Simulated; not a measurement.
Crystal: HfOs.

```
CELL_PARAMETERS angstrom
3.23900 0.00000 0.00000
0.00000 3.23900 0.00000
0.00000 0.00000 3.23900
ATOMIC_POSITIONS crystal
Os 0.50000 0.50000 0.50000
Hf 0.00000 0.00000 0.00000
```

| Property | Result |
| --- | --- |
| Program | unnamed code |
| Task | single point |
| Functional | PBE |
| Potentials or basis | built-in PAW |
| Cutoff | 420 eV (not typed: the program's choice for these potentials) |
| k mesh | 8 × 8 × 8 |
| Occupations | fermi-dirac, width 0.05 eV |
| Spin | no spin polarisation |

On this cell: pressure 4.5 GPa; largest force zero by symmetry; band gap on the k mesh none (metal or under the smearing width).

The same run follows on a disturbed copy (atoms moved at random, drawn with an rms of 0.05 Å):

```
Os Hf
1.0
     3.23900    0.00000    0.00000
     0.00000    3.23900    0.00000
     0.00000    0.00000    3.23900
Os Hf
1 1
Direct
  0.50224 0.49180 0.49271
  0.99492 0.99331 0.99091
```

Task: What changes?

Result: The energy (extrapolated to zero smearing) moves by +1.3 meV/atom; pressure 4.6 GPa; largest force 0.213 eV/Å; band gap on the k mesh none (metal or under the smearing width).

Forces in eV/Å, atoms in the order of the input:
```
Os  -0.203  0.042 -0.050
Hf   0.203 -0.042  0.050
```

Time and hardware: of two timed runs behind this (PBE single point; inputs of 2 atoms), the shorter needed 1.1 s of wall time and the longer 5.7 s, on 2 threads of Intel Xeon Platinum 8488C (Sapphire Rapids). Launch command: `dft run input.yaml --threads 2 --pin off --max-ram 5120MiB --backend cpu --events-out ev --progress --plain --runs-dir out`. The hosts were shared, and the program was a development build.
